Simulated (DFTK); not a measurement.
**SrO: equation of state with RPBE**

SrO:

```
Sr O
1.0
     3.62930    0.00000    0.00000
     1.81465    3.14306    0.00000
     1.81465    1.04769    2.96331
Sr O
1 1
Direct
  0.50000 0.50000 0.50000
  0.00000 0.00000 0.00000
```

```json
{
  "Program": "DFTK 0.8.2",
  "Task": "equation of state",
  "Functional": "RPBE",
  "Potentials or basis": "SG15 1.2 (PBE)",
  "Cutoff": "952 eV",
  "k mesh": "6 × 6 × 6",
  "Occupations": "fermi-dirac, width 0.05 eV",
  "Spin": "no spin polarisation",
  "Valence electrons": "O 6, Sr 10",
  "Volume scales": "[0.94, 0.96, 0.98, 1.0, 1.02, 1.04, 1.06]",
  "SCF tolerance on the density": "1e-06"
}
```

The equilibrium volume is 18.04 Å³/atom (rough: see the caveat) and the bulk modulus is 80 GPa (rough).

Energy against volume, from the lowest point:
```csv
volume (Å³/atom),energy (meV/atom)
15.887,79.29
16.225,54.21
16.563,34.60
16.901,19.87
17.239,9.35
17.577,2.71
17.915,0.00
```

Wall time 5.1 min on 1 thread of Intel(R) Xeon(R) Platinum 8488C (Sapphire Rapids), with other jobs on the host, peak memory 1.5 GiB.

Caveat: the minimum lies near or beyond the end of the volumes run; the cutoff is short for these potentials, so energies and forces aren't converged, fitted volumes are rough and the log's stress (off by 3 to 10 GPa or more in trials) isn't used; the potentials were made for another functional, which shifts forces and pressure.
